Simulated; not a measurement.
Input and command of a calculation (plane waves; scalar-relativistic PAW potentials unless the input names others):

```yaml
crystal:
  lattice:
    - [3.1543602768, 0.0, 0.0]
    - [0.0, 3.1543602768, 0.0]
    - [0.0, 0.0, 25.3087205537]
  atoms:
    - { symbol: W, position: [0.5, 0.5, 0.3358526158] }
    - { symbol: W, position: [0.0, 0.0, 0.3981702717] }
    - { symbol: W, position: [0.5, 0.5, 0.460854361] }
    - { symbol: W, position: [0.0, 0.0, 0.5197027469] }
    - { symbol: W, position: [0.5, 0.5, 0.5884540722] }
    - { symbol: "N", position: [0.0, 0.5, 0.6284650439] }
basis:
  ecutwfc: 420
kpoints:
  mp_grid: { grid: [9, 9, 1] }
hamiltonian:
  xc: pbesol
scf:
  occupations: { method: gaussian, width: 0.1 }
  convergence: { dr2_threshold: 1.0e-14 }
  max_iter: 50
output:
  forces: true
  eigenvalues: true
efield:
  axis: 3
  dipole_correction: true
  ramp_width: 0.04
```

```bash
dft run input.yaml --threads 2 --pin off --max-ram 5120MiB --backend cpu --events-out ev --progress --plain --runs-dir out
```

Abridged log:
```
Pseudopotentials: kind: paw
Pseudopotential: W, paw, valence charge 14, recommended cutoff 420 eV (normal)
Pseudopotential: N, paw, valence charge 5, recommended cutoff 420 eV (normal)
Functional definition: PBEsol
Crystal: 6 atoms, lattice volume = 251.821 Å³
Basis set: ecut = 420 eV, 4957 PW (Γ), exchange–correlation on 48×48×360 points (8 copies of the dense FFT grid, shifted against one another)
Bands: 45, of which v1, the nominal top of the filled ones, is band 38 counted from 1 (37 counted from 0)
Symmetry: 4 space group operations
Space group: Pmm2 (ITA 25), of the structure as read, at distance tolerance 6.3e-5 Å
k-points: 25 of 81
Initial density: superposition of atomic densities (neutral atoms: chi_scale 0, normalization atom), corrected by the library's trained network
Initial wavefunctions: pseudopotential atomic-orbital guess
Functional: x = pbesol(κ = 0.804, μ = 0.12345679), c = pbesol(β = 0.046)
SCF iter   1: F=—  HF=-51657.086159 eV  |F-HF|=—  |Δ(HF+E_count)|=         —  Δρ=1.01e-2  dr2=1.26e0  ethr=1.77e-3  p=-0.078 e·Å  D=-5.62e-2 V/Å  ΔV_dip=1.42 eV  dr2_dipole=3.84e-1  V_vac-E_F(+/−)=5.94/4.52 eV  ⟨swp⟩=9.0  Hψ=5667  notcnv=0
efield: sawtooth ramp at fractional position 0.9622 (placed from the atoms, in the widest stretch of the axis that holds none; the zero of the levels goes with the place), width 0.0400; the density the first Hamiltonian is built on has a dipole p = -0.078 e·Å; the dipole correction subtracts the counter field D = -5.62e-2 V/Å, which shifts the + side's vacuum level by +1.42 eV against the − side's; the planar-averaged density in the ramp window peaks in size at 6.8e-6 e/Å³
SCF iter   2: F=—  HF=-51657.033431 eV  |F-HF|=—  |Δ(HF+E_count)|=   5.27e-2  Δρ=5.61e-3  dr2=1.38e-1  ethr=1.69e-3  p=-0.116 e·Å  D=-8.34e-2 V/Å  ΔV_dip=2.11 eV  dr2_dipole=1.28e-3  V_vac-E_F(+/−)=6.48/4.37 eV  ⟨swp⟩=2.0  Hψ=1907  notcnv=0  defer=43
SCF iter   3: F=—  HF=-51657.018928 eV  |F-HF|=—  |Δ(HF+E_count)|=   1.45e-2  Δρ=1.55e-3  dr2=2.79e-2  ethr=1.84e-4  p=-0.113 e·Å  D=-8.12e-2 V/Å  ΔV_dip=2.06 eV  dr2_dipole=7.81e-3  V_vac-E_F(+/−)=6.42/4.37 eV  ⟨swp⟩=2.1  Hψ=1666  notcnv=0  defer=43
SCF iter   4: F=—  HF=-51657.017637 eV  |F-HF|=—  |Δ(HF+E_count)|=   1.29e-3  Δρ=5.25e-4  dr2=2.08e-3  ethr=3.73e-5  p=-0.115 e·Å  D=-8.28e-2 V/Å  ΔV_dip=2.10 eV  dr2_dipole=6.01e-4  V_vac-E_F(+/−)=6.43/4.34 eV  ⟨swp⟩=1.9  Hψ=1281  notcnv=0  defer=41
SCF iter   5: F=—  HF=-51657.017664 eV  |F-HF|=—  |Δ(HF+E_count)|=   2.66e-5  Δρ=1.72e-4  dr2=4.97e-5  ethr=2.77e-6  p=-0.116 e·Å  D=-8.37e-2 V/Å  ΔV_dip=2.12 eV  dr2_dipole=2.26e-6  V_vac-E_F(+/−)=6.44/4.32 eV  ⟨swp⟩=2.2  Hψ=1503  notcnv=0  defer=41
SCF iter   6: F=—  HF=-51657.017738 eV  |F-HF|=—  |Δ(HF+E_count)|=   7.46e-5  Δρ=7.21e-5  dr2=1.15e-5  ethr=6.62e-8  p=-0.117 e·Å  D=-8.40e-2 V/Å  ΔV_dip=2.13 eV  dr2_dipole=2.46e-7  V_vac-E_F(+/−)=6.44/4.31 eV  ⟨swp⟩=3.4  Hψ=2266  notcnv=0  defer=41
SCF iter   7: F=—  HF=-51657.017755 eV  |F-HF|=—  |Δ(HF+E_count)|=   1.71e-5  Δρ=2.37e-5  dr2=1.86e-6  ethr=1.54e-8  p=-0.117 e·Å  D=-8.42e-2 V/Å  ΔV_dip=2.13 eV  dr2_dipole=3.09e-8  V_vac-E_F(+/−)=6.44/4.31 eV  ⟨swp⟩=2.0  Hψ=1477  notcnv=0  defer=41
SCF iter   8: F=—  HF=-51657.017846 eV  |F-HF|=—  |Δ(HF+E_count)|=   9.03e-5  Δρ=6.41e-6  dr2=1.08e-7  ethr=2.47e-9  p=-0.117 e·Å  D=-8.42e-2 V/Å  ΔV_dip=2.13 eV  dr2_dipole=3.55e-9  V_vac-E_F(+/−)=6.44/4.31 eV  ⟨swp⟩=2.5  Hψ=1864  notcnv=0  defer=40
   ...
SCF iter  10: F=—  HF=-51657.017846 eV  |F-HF|=—  |Δ(HF+E_count)|=   7.59e-8  Δρ=1.05e-6  dr2=2.96e-9  ethr=2.61e-11  p=-0.117 e·Å  D=-8.42e-2 V/Å  ΔV_dip=2.13 eV  dr2_dipole=1.15e-10  V_vac-E_F(+/−)=6.44/4.31 eV  ⟨swp⟩=2.6  Hψ=1866  notcnv=0  defer=40
SCF iter  11: F=—  HF=-51657.017846 eV  |F-HF|=—  |Δ(HF+E_count)|=   2.26e-8  Δρ=3.33e-7  dr2=3.63e-10  ethr=3.95e-12  p=-0.117 e·Å  D=-8.42e-2 V/Å  ΔV_dip=2.13 eV  dr2_dipole=1.82e-11  V_vac-E_F(+/−)=6.44/4.31 eV  ⟨swp⟩=2.7  Hψ=1986  notcnv=0  defer=40
SCF iter  12: F=—  HF=-51657.017846 eV  |F-HF|=—  |Δ(HF+E_count)|=   4.10e-9  Δρ=1.20e-7  dr2=6.00e-11  ethr=4.84e-13 (applied; sched 1.00e-12) p=-0.117 e·Å  D=-8.42e-2 V/Å  ΔV_dip=2.13 eV  dr2_dipole=2.28e-12  V_vac-E_F(+/−)=6.44/4.31 eV  ⟨swp⟩=2.3  Hψ=1761  notcnv=0  defer=42
SCF iter  13: F=—  HF=-51657.017846 eV  |F-HF|=—  |Δ(HF+E_count)|=  5.09e-10  Δρ=3.00e-8  dr2=5.10e-12  ethr=8.00e-14 (applied; sched 1.00e-12) p=-0.117 e·Å  D=-8.42e-2 V/Å  ΔV_dip=2.13 eV  dr2_dipole=3.32e-13  V_vac-E_F(+/−)=6.44/4.31 eV  ⟨swp⟩=2.2  Hψ=1595  notcnv=0  defer=42
SCF iter  14: F=—  HF=-51657.017846 eV  |F-HF|=—  |Δ(HF+E_count)|=  2.18e-11  Δρ=1.15e-8  dr2=7.97e-13  ethr=6.80e-15 (applied; sched 1.00e-12) p=-0.117 e·Å  D=-8.42e-2 V/Å  ΔV_dip=2.13 eV  dr2_dipole=9.50e-15  V_vac-E_F(+/−)=6.44/4.31 eV  ⟨swp⟩=3.1  Hψ=2163  notcnv=0  defer=42
SCF iter  15: F=—  HF=-51657.017846 eV  |F-HF|=—  |Δ(HF+E_count)|=  2.91e-11  Δρ=3.65e-9  dr2=6.44e-14  ethr=1.06e-15 (applied; sched 1.00e-12) p=-0.117 e·Å  D=-8.42e-2 V/Å  ΔV_dip=2.13 eV  dr2_dipole=8.32e-15  V_vac-E_F(+/−)=6.44/4.31 eV  ⟨swp⟩=2.3  Hψ=1589  notcnv=0  defer=42
SCF iter  16: F=—  HF=-51657.017846 eV  |F-HF|=—  |Δ(HF+E_count)|=  7.28e-12  Δρ=1.39e-9  dr2=1.50e-14  ethr=1.00e-12  p=-0.117 e·Å  D=-8.42e-2 V/Å  ΔV_dip=2.13 eV  dr2_dipole=2.41e-16  V_vac-E_F(+/−)=6.44/4.31 eV  ⟨swp⟩=13.5  Hψ=4824  notcnv=0
SCF iter  17: F=-51657.017846 eV  HF=-51657.017846 eV  |F-HF|=2.91e-11  |Δ(HF+E_count)|=  3.64e-11  Δρ=6.55e-10  dr2=1.60e-15  ethr=1.00e-12  p=-0.117 e·Å  D=-8.42e-2 V/Å  ΔV_dip=2.13 eV  dr2_dipole=2.25e-17  V_vac-E_F(+/−)=6.44/4.31 eV  ⟨swp⟩=4.9  Hψ=3537  notcnv=0
SCF 1 converged in 17 iterations: F = -51657.017846 eV  dr2 = 1.60e-15
SCF converged after 17 iterations
Free energy (F): -51657.017846 eV
Harris-Foulkes:  -51657.017846 eV  (|F-HF|=2.91e-11)
Internal energy: -51656.988583 eV  (E = F + TS)
E sigma→0 (E₀):  -51657.003215 eV
Entropy (-TS):   -0.029263 eV (-4.877 meV/atom)
Fermi energy:    3.751302 eV
Dipole field:    D = -0.084194 V/Å  (p = -0.117168 e·Å, saw-weighted, corrected)
Work function:   Φ+ = 6.4394 eV   Φ− = 4.3085 eV
Levels:          The Fermi level and band energies are counted from a zero that moves with the ramp; work functions are not
--- Forces (eV/Å), atoms counted from 1 ---
  atom   1  W      0.00000000     0.00000000     1.90278432
  atom   2  W      0.00000000     0.00000000    -1.90038892
  atom   3  W      0.00000000     0.00000000    -0.00233881
  atom   4  W      0.00000000     0.00000000    -0.00187655
  atom   5  W      0.00000000     0.00000000     0.00969630
  atom   6  N      0.00000000     0.00000000    -0.00787303
```

One setting here is needlessly strict: a threshold far tighter than needed (scf.convergence.dr2_threshold: not typed → 1e-14). It leaves the result as it was and can only cost iterations: the run converged in 17 SCF iterations with an energy at zero smearing within 0.01 meV/atom of the reference's, largest force 1.903 eV/Å, no gap on the mesh. A reference run on usual settings, whose relaxation ended at this geometry, converged, and the end of its own relaxation has largest force 1.903 eV/Å (on an atom or along a direction that it held fixed), no gap on the mesh.

The run took 20 s on 2 threads of Intel(R) Xeon(R) Platinum 8259CL CPU @ 2.50GHz (Skylake/Cascade Lake), on a shared host, peak memory 0.58 GiB.